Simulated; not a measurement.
A 4-atom cell of NaLuO2 (R-3m) from a materials database, relaxed with r2SCAN in a PAW code. The symmetry is R-3m (No. 166, trigonal); a = 3.317 Å, c = 16.439 Å in the conventional setting, 13.05 Å³ an atom. Around Na lie 6 O at 2.48 Å; around Lu lie 6 O at 2.24 Å; around O lie 3 Lu at 2.24 Å and 3 Na at 2.48 Å.

The axes x, y and z are those of this cell:
```
Na Lu O
1.0
     1.65855    0.95757    5.47979
    -1.65855    0.95757    5.47979
     0.00000   -1.91513    5.47979
Na Lu O
1 1 2
Direct
  0.00000 0.00000 0.00000
  0.50000 0.50000 0.50000
  0.23705 0.23705 0.23705
  0.76295 0.76295 0.76295
```

Unstrained: PBE gives a direct gap of 3.770 eV at Γ. r2SCAN gives a direct gap of 4.417 eV at Γ. With HSE06 the gap is 5.590 eV and direct, at Γ. Meshes: PBE 10×10×10, r2SCAN 10×10×10, HSE06 6×6×6. Strains are changes of length per length. After each strain the atoms were relaxed again with r2SCAN within the symmetry that the strain leaves, so tilts or polar shifts that break it weren't tested; points keep the names that they have in the unstrained zone. (Simulation; spin polarisation is off.)

**Question.** Estimate what isotropic -2.72 % on every length does to the gap.

**Answer.** PBE: the gap goes from 3.770 to 4.134 eV (+0.364 eV); it turns from direct (Γ) to indirect (Γ → F); with r2SCAN the top three valence levels at Γ, grouped 2+1 from the top over 120 meV, become 2+1 over 98 meV. r2SCAN: the gap goes from 4.417 to 4.609 eV (+0.192 eV); it turns from direct (Γ) to indirect (Γ → F). HSE06: the gap goes from 5.590 to 6.026 eV (+0.436 eV); it turns from direct (Γ) to indirect (Γ → F). The r2SCAN energy rises by 30.4 meV an atom.

**Question.** Apply uniaxial -0.4 % along z, other directions held. How far does the gap move, against the unstrained cell?

**Answer.** PBE: the gap goes from 3.770 to 3.796 eV (+0.026 eV); with r2SCAN the top three valence levels at Γ, grouped 2+1 from the top over 120 meV, become 2+1 over 110 meV. r2SCAN: the gap goes from 4.417 to 4.444 eV (+0.027 eV). HSE06: the gap goes from 5.590 to 5.621 eV (+0.031 eV). The r2SCAN energy rises by 0.1 meV an atom.

The runs are scalar-relativistic, without spin-orbit coupling.

The splittings at Γ are without spin-orbit coupling, which regroups them where it is of like size or larger.

Cost: 12 timed runs behind this (inputs of 4 atoms) needed 5.2 s to 2.9 min of wall time each (median 20 s), on 2 to 4 threads of Arm Neoverse N1 or Arm Neoverse V1. Among them: PBE single point (2 runs), 5.2 to 5.9 s each on 4 threads; PBE band structure, 7.6 s on 2 threads; r2SCAN single point (3 runs), 12 to 15 s each on 2 to 4 threads; PBE relaxation, 26 s on 2 threads; r2SCAN relaxation, 34 s on 2 threads; HSE06 single point (3 runs), 2.4 to 2.9 min each on 2 to 4 threads. The times give a sense of scale, and aren't a controlled comparison. The hosts were shared with other jobs. The program was a development build.
